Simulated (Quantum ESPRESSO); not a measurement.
# BP: relaxation of the atoms with LDA

BP:

```
P B
1.0
     0.00000    2.26900    2.26900
     2.26900    0.00000    2.26900
     2.26900    2.26900    0.00000
P B
1 1
Direct
  0.71917 0.79779 0.74247
  0.98692 0.99600 0.00829
```

The cell isn't the ideal one: atoms moved at random, drawn with an rms of 0.1 Å.

| Item | Value |
| --- | --- |
| Program | Quantum ESPRESSO 7.5 |
| Task | relaxation of the atoms |
| Functional | LDA |
| Potentials or basis | PseudoDojo 0.4.1 SR LDA stringent |
| Cutoff | 1034 eV |
| Density cutoff | 4136 eV |
| k mesh | 10 × 10 × 10 |
| Occupations | methfessel-paxton, width 0.136 eV |
| Spin | no spin polarisation |
| Form of the LDA correlation | PW92 |
| Mixing beta | 0.5 |
| Most SCF iterations | 120 |
| SCF threshold | 4e-10 Ry |
| Most ionic steps | 40 |
| Forc conv thr | 0.0004 Ry/bohr |
| Etot conv thr | 1e-05 Ry |
| Ion dynamics | bfgs |

The energy gained by relaxing is 72.5 meV/atom. The ionic steps are 5. The band gap on the k mesh is 1.20 eV, indirect (least direct gap 3.39 eV).

Step by step:
```tsv
step	energy change (eV)	largest force (eV/Å)
1	0.0000	1.9348
2	-0.1176	0.9439
3	-0.1413	0.3798
4	-0.1450	0.0369
5	-0.1451	0.0012
```

Final structure:
```yaml
crystal:
  lattice:
    - [0.00000, 2.26900, 2.26900]
    - [2.26900, 0.00000, 2.26900]
    - [2.26900, 2.26900, 0.00000]
  atoms:
    - { symbol: P, position: [0.72804, 0.77191, 0.75037] }
    - { symbol: B, position: [0.97805, 0.02188, 0.00039] }
```

Levels at points of the mesh, in eV from the valence-band top:
```tsv
k point	band 1	band 2	band 3	band 4	band 5	band 6	band 7	band 8
(0.00, 0.00, 0.00)	-15.40	0.00	0.00	0.00	3.39	3.39	3.39	7.34
(0.00, 0.00, -0.50)	-12.07	-9.01	-1.75	-1.75	3.77	4.68	4.68	9.94
(0.00, -0.50, -0.50)	-10.57	-8.49	-4.10	-4.10	1.32	1.56	11.94	11.94
(0.50, 0.50, 0.50)	-12.07	-9.01	-1.75	-1.75	3.77	4.68	4.68	9.94
(-0.50, 0.00, 0.00)	-12.07	-9.01	-1.75	-1.75	3.77	4.68	4.68	9.94
(0.00, -0.50, 0.00)	-12.07	-9.01	-1.75	-1.75	3.77	4.68	4.68	9.94
(-0.50, 0.00, -0.50)	-10.57	-8.49	-4.10	-4.10	1.32	1.56	11.94	11.94
(-0.50, -0.50, 0.00)	-10.57	-8.49	-4.10	-4.10	1.32	1.56	11.94	11.94
```

Wall time 5.9 min on 1 thread of Arm Neoverse V2, with other jobs on the host, peak memory 0.16 GiB.

Caveat: this smearing can shift energies of a crystal with a gap. A k mesh can miss the band edges.
